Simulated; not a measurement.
# How much do the gradients of H₂SO₄ depend on the method?

Cell: a computed structure from the Materials Project (it need not be an observed phase), taken as it stands.

Space group Cc (No. 9); a = 9.0245, b = 4.7733, c = 8.2190 Å, β = 112.69°.

| site | Wyckoff | site symmetry | x | y | z |
| --- | --- | --- | --- | --- | --- |
| H1 | 4a | 1 | 0.4542 | 0.9379 | 0.3952 |
| H3 | 4a | 1 | 0.7777 | 0.9413 | 0.0829 |
| S | 4a | 1 | 0.5082 | 0.5936 | 0.2529 |
| O7 | 4a | 1 | 0.4837 | 0.7871 | 0.1116 |
| O8 | 4a | 1 | 0.5098 | 0.7555 | 0.4218 |
| O11 | 4a | 1 | 0.8543 | 0.8970 | 0.2027 |
| O12 | 4a | 1 | 0.1450 | 0.9120 | 0.3196 |

One atom of each set is listed; the run and its k-mesh use a cell of 14 atoms with edges of 5.10, 5.10, 8.22 Å.

First run. Computed with an electronic-structure code: DFT, PBE, plane waves and PAW, scalar-relativistic, 420 eV cutoff, Γ-centred 5×5×3 k-points, Fermi–Dirac smearing 0.02 eV.

| site | V_zz (10²¹ V/m²) | η |
| --- | --- | --- |
| H1 | 3.63 | 0.10 |
| H3 | 3.79 | 0.13 |
| S | -7.03 | 0.35 |
| O7 | 12.20 | 0.01 |
| O8 | 15.52 | 0.82 |
| O11 | 15.71 | 0.96 |
| O12 | 12.47 | 0.14 |

Second run. The same atoms and settings, except that the functional is r2SCAN and the cutoff is 500 eV.

(1) Given the first result, estimate the second.

Results:

(1) 

```
site   V_zz     η  change of V_zz
  H1   3.53  0.11           -0.10
  H3   3.69  0.14           -0.10
   S  -7.51  0.35           -0.48
  O7  12.62  0.01           +0.42
  O8  15.94  0.83           +0.42
 O11  16.14  0.96           +0.43
 O12  12.92  0.13           +0.45
```

The largest change of V_zz is on S, from -7.03 to -7.51. In per cent, |V_zz| changes by -3 on H, +7 on S, +3 to +4 on O (all sites that start above 0.5).

For the first run: The largest force is 0.4 eV/Å, so the atoms aren't at the calculated equilibrium and relaxing them would move these values.
For the second run: The largest force is 0.7 eV/Å, so the atoms aren't at the calculated equilibrium and relaxing them would move these values.

Time and hardware: of two timed runs behind this (inputs of 14 atoms), the shorter took 24 s of wall time and the longer 54 s, on one thread of Arm Neoverse V1. Launch command: `dft run input.yaml --threads 1 --pin off --max-ram 2560MiB --backend cpu --events-out ev --progress --plain --runs-dir out`. The hosts were shared, and the program was a development build.
